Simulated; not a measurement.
## Swapping elements in the structure of Ru

All numbers below come from DFT r2SCAN, scalar-relativistic, plane waves, PAW. (500 eV cutoff, 18×18×10 k-mesh, Gaussian smearing of 0.10 eV, no spin polarisation)

Starting point, cell and atoms relaxed:

```cif
data_structure
_symmetry_space_group_name_H-M 'P6_3/mmc'
_symmetry_Int_Tables_number 194
_cell_length_a 2.7025
_cell_length_b 2.7025
_cell_length_c 4.2658
_cell_angle_alpha 90.000
_cell_angle_beta 90.000
_cell_angle_gamma 120.000
_cell_volume 26.98
loop_
_atom_site_label
_atom_site_type_symbol
_atom_site_symmetry_multiplicity
_atom_site_Wyckoff_symbol
_atom_site_fract_x
_atom_site_fract_y
_atom_site_fract_z
_atom_site_occupancy
Ru1 Ru 2 c 0.33333 0.66667 0.25000 1
```

Each substitution replaces an element on all its sites; cell and atoms are then relaxed within the symmetry of the start. The crystals needn't be the stable forms of their compositions. Lengths are those of the primitive cell. Mesh and smearing follow each crystal's size and gap, and all runs are without spin polarisation.

Energies of formation count from the elements' standard states in the same functional (gases as molecules, bromine and mercury as crystals, carbon as graphite, phosphorus as black phosphorus), at zero temperature and without zero-point motion.

Spin-orbit coupling is left out, which matters for the bands and energies of heavy elements.

| formula | V (Å³/atom) | a (Å) | b (Å) | c (Å) | gap (eV) | space group | ΔH_f (eV/atom) |
| --- | --- | --- | --- | --- | --- | --- | --- |
| Ru | 13.49 | 2.702 | 2.702 | 4.266 | metal | P6_3/mmc (194) | 0.003 |

**Question.** Predict the relaxed crystal after Ru→Si.

**Answer.** Si: the volume per atom increases by 0.24 Å³ to 13.73 Å³ (+1.8 %), it is a metal, the formation energy is 0.691 eV/atom against 0.003 before, space group P6_3/mmc (194).

**Question.** What does Ru→Rh do to the volume, the gap and the stability?

**Answer.** Rh: the volume per atom rises by 0.27 Å³ to 13.76 Å³ (+2.0 %), it is a metal, the formation energy is 0.046 eV/atom against 0.003 before, space group P6_3/mmc (194).

**Question.** After Ru→Sn, what comes out?

**Answer.** Sn: the volume per atom goes up by 13.47 Å³ to 26.96 Å³ (+99.8 %), it is a metal, the formation energy is 0.242 eV/atom against 0.003 before, space group P6_3/mmc (194).

**Question.** Predict the relaxed crystal after Ru→Pb.

**Answer.** Pb: the volume per atom rises by 17.54 Å³ to 31.03 Å³ (+130.0 %), it is a metal, the formation energy is 0.015 eV/atom against 0.003 before, space group P6_3/mmc (194).

**Question.** Predict the relaxed crystal after Ru→Ge.

**Answer.** Ge: the volume per atom increases by 5.25 Å³ to 18.74 Å³ (+38.9 %), it is a metal, the formation energy is 0.580 eV/atom against 0.003 before, space group P6_3/mmc (194).

**Question.** Predict the relaxed crystal after Ru→Ir.

**Answer.** Ir: the volume per atom rises by 0.77 Å³ to 14.26 Å³ (+5.7 %), it is a metal, the formation energy is 0.092 eV/atom against 0.003 before, space group P6_3/mmc (194).

Timing: 14 of the runs behind this took 3 to 67 s of wall time each (median 28 s), on 1 to 4 threads of Arm Neoverse V2 (where recorded). Launch command of the longest: `dft run input.yaml --threads 1 --pin off --max-ram 2560MiB --backend cpu --events-out ev --progress --plain --runs-dir out`. Some hosts were shared, and the program was a development build.
